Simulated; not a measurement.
MgAu: moving Au off its site

MgAu, Pm-3m, a = 3.259 Å (as given, not relaxed at this level: -0.1 GPa). The structure is a COD entry; whether it is the stable form wasn't checked. The program: PBEsol, PAW, 420 eV, Γ-centred 14×14×14 mesh on 2 atoms, Gaussian smearing 0.15 eV; no spin polarisation.

```
CELL_PARAMETERS angstrom
3.25900 0.00000 0.00000
0.00000 3.25900 0.00000
0.00000 0.00000 3.25900
ATOMIC_POSITIONS crystal
Mg 0.50000 0.50000 0.50000
Au 0.00000 0.00000 0.00000
```

Atom 2 (Au) moves by x along the unit vector (-0.577, -0.577, -0.577), with its periodic images; all else is held. y is the free energy of the cell over the start, F the force along the path summed over the moved atoms. Symmetry makes y even in x.

```tsv
x (Å)	y (meV)	F (eV/Å)
-0.1000	?	?
-0.0500	4.17	0.17
0.0000	0.00	0.00
0.0125	0.26	-0.04
0.0250	1.04	-0.08
0.0375	2.34	-0.13
0.0625	6.53	-0.21
0.0750	9.43	-0.25
0.0875	12.86	-0.30
```

Fit y = c2 x² + c4 x⁴ to the energies of the other rows, give the force constant, and predict energy and force of the missing row.

Least squares on the rows shown. y = 1663.2 x² + 2187.6 x⁴. The force constant is 2 c2 = 3.33 eV/Å² (for all images moving together, not for a lone atom). With two atoms in a cubic cell this is the optical mode at Γ (in a metal it hangs on mesh and smearing): ω = 521.5 √(2 c2/μ) = 204 cm⁻¹ for μ = 21.64 u. The force −dy/dx at the missing row is 0.34 eV/Å (computed 0.34). At x = -0.1000 the fit asked for gives 16.85 meV. The run gave 16.84 meV, so the fit is 0.01 meV too high, a small miss on the scale of the series.

Spin–orbit coupling is left out, which can shift energies with elements as heavy as these.

Cost: 9 of the runs behind this (PBEsol single point; inputs of 2 atoms) took 4 to 17 s of wall time each (median 11 s), on one thread of Arm Neoverse V2. Launch command: `dft run input.yaml --threads 1 --pin off --max-ram 2560MiB --backend cpu --events-out ev --progress --plain --runs-dir out`. The hosts were shared with other jobs. The program was a development build.
